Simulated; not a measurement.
**Straining NbW**

These are results of DFT PBE, scalar-relativistic, plane waves, PAW, not measurements. Run with 420 eV cutoff, 14×10×10 k-mesh, Gaussian smearing of 0.10 eV, no spin polarisation.

The relaxed crystal:

```xyz
4
Lattice="3.2276 0.0000 0.0000 0.0000 4.5605 0.0000 0.0000 0.0000 4.6012" Properties=species:S:1:pos:R:3 pbc="T T T"
Nb    0.0000    0.0000    0.0000
Nb    1.6138    2.2803    0.0000
W     1.6138    0.0000    2.3006
W     0.0000    2.2803    2.3006
```

Deformation: shear that moves c along a by the strain times its height over the a-b plane, the cell held and the atoms relaxed, all within the symmetry that the strain leaves. Energies are extrapolated to zero smearing. On this cell's mesh the reference holds a stress of up to 0.32 GPa.

Spin–orbit coupling is left out, which can shift energies with elements as heavy as these.

| strain (%) | ΔE (meV/atom) | a (Å) | b (Å) | c (Å) |
| --- | --- | --- | --- | --- |
| -6.0 | 11.7 | 3.228 | 4.561 | 4.609 |
| -4.0 | 4.9 | 3.228 | 4.561 | 4.605 |
| -2.0 | 1.1 | 3.228 | 4.561 | 4.602 |
| +0.0 | 0.0 | 3.228 | 4.561 | 4.601 |
| +2.0 | 1.1 | 3.228 | 4.561 | 4.602 |
| +4.0 | 4.9 | 3.228 | 4.561 | 4.605 |
| +6.0 | 11.7 | 3.228 | 4.561 | 4.609 |

(1) Does one stiffness describe the whole range?

## Answers

(1) No: the innermost pair of points gives (1/V) d²E/dε² = 54 GPa and a cubic fit over all points 62 GPa, so terms beyond the third order count over this range.

Cost: 7 of the runs behind this (PBE single point; inputs of 4 atoms) took 30 to 45 s of wall time each (median 45 s), on one thread (processor not recorded). The program was a development build.
